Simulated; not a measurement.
**What DFT gives for CdAu**

```
CELL_PARAMETERS angstrom
4.76832 0.00000 0.00000
0.00000 3.15653 0.00000
0.00000 0.00000 4.86830
ATOMIC_POSITIONS crystal
Cd 0.25000 0.00000 0.31200
Cd 0.75000 0.00000 0.68800
Au 0.25000 0.50000 0.81200
Au 0.75000 0.50000 0.18800
```

Method: PBE, no spin polarisation; PAW, plane waves to 420 eV, 7×11×7 Γ-centred mesh, fermi-dirac occupations (width 0.1 eV), atoms fixed.

Problem. Is it stable against the elements?

Solution. -0.16 eV an atom against the elements' usual phases (free molecules for gases, crystals otherwise, with no correction for O₂ or N₂), so it is bound against them; other compounds may still compete. Relaxing would lower it.

Problem. Which element gives electrons and which takes them?

Solution. Bader charges in e: Cd +0.49, Au -0.49. In the mean Cd gives up most and Au takes most.

Problem. What happens at the Fermi level?

Solution. It is a metal, with about 1.3 states/eV a cell as the mean within 0.25 eV of the Fermi level.

Problem. Is the cell too large or too small?

Solution. The pressure is 6.3 GPa (compression positive), so with the atoms held at these fractions the cell would first expand. The principal stresses 5.4, 6.1, 7.4 GPa differ, so its shape would change too.

Origin: a database entry at a rescaled volume.

Time and hardware: the run behind this (4 atoms in its input) took 43 s of wall time on one thread (processor not recorded). The program was a development build.
